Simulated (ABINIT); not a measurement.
Runs of ABINIT 10.8.3 (patched build) on As. The structure is trigonal, space group R-3m (No. 166). Conventional cell: a = 3.762 Å, b = 3.762 Å, c = 10.542 Å, α = 90.00°, β = 90.00°, γ = 120.00°. As (site symmetry 3m) is surrounded by 3 As at 2.51 Å. 

```tsv
task	level	potentials or basis	k mesh	cutoff (eV)	fine-grid cutoff	stop of the response cycle (tolvrs)	q points	q points (reduced)	gap on the mesh (eV)	pressure (GPa)	largest force (eV/Å)
single point	LDA	JTH PAW LDA v2.0 sp	7 × 7 × 7	272	544.228 eV	-	-	-	none	-1.4	(a)
positron lifetime	PBEsol	JTH PAW PBE v2.0	6 × 6 × 6	354	707.496 eV	-	-	-	none	0.3	0.30
positron lifetime	LDA	JTH PAW LDA v2.0 sp	6 × 6 × 6	272	544.228 eV	-	-	-	none	-1.4	(c)
single point	LDA	PseudoDojo NC SR LDA v0.4 stringent	7 × 7 × 7	1197	-	-	-	-	none	-17.3	0.23
phonons at a zone-boundary q	LDA	JTH PAW LDA v2.0 sp	8 × 8 × 8	272	544.228 eV	1e-08	["L"]	[[0.5, 0.0, 0.0]]	none	-1.3	(b)
```

Alike in all rows: no spin polarisation; cell as given; smearing fermi-dirac 0.05 eV.

Estimate the missing entries.

(a) 0.27; (b) 0.29; (c) 0.20.

Caveats: the cutoff is short for stress, so the pressure is rough (some runs); this set keeps more shells in the core, which shifts pressures and gaps (some runs); the PAW basis is incomplete for the positron (some runs); the PAW data sets were made with another functional, which shifts forces and pressure a little (some runs); so large a pressure means that the cell lies far from this level's equilibrium, or that cutoff or potentials fall short (some runs).

A k mesh can miss the band edges, and the runs leave out spin-orbit coupling on As.

A gap of «none» marks a metal or a gap under the smearing width.

The runs don't all hold the same shells in valence.

Runs at the PBE level aren't shown here.

Timing: 5 timed runs behind this took 3.6 s to 2.8 min of wall time each (median 13 s), on 1 to 4 threads or MPI ranks of various AMD EPYC, Arm Neoverse and Intel Xeon processors. Launch command of the longest: `abinit run.abi > log 2>&1`. The hosts were shared, so the times are rough.
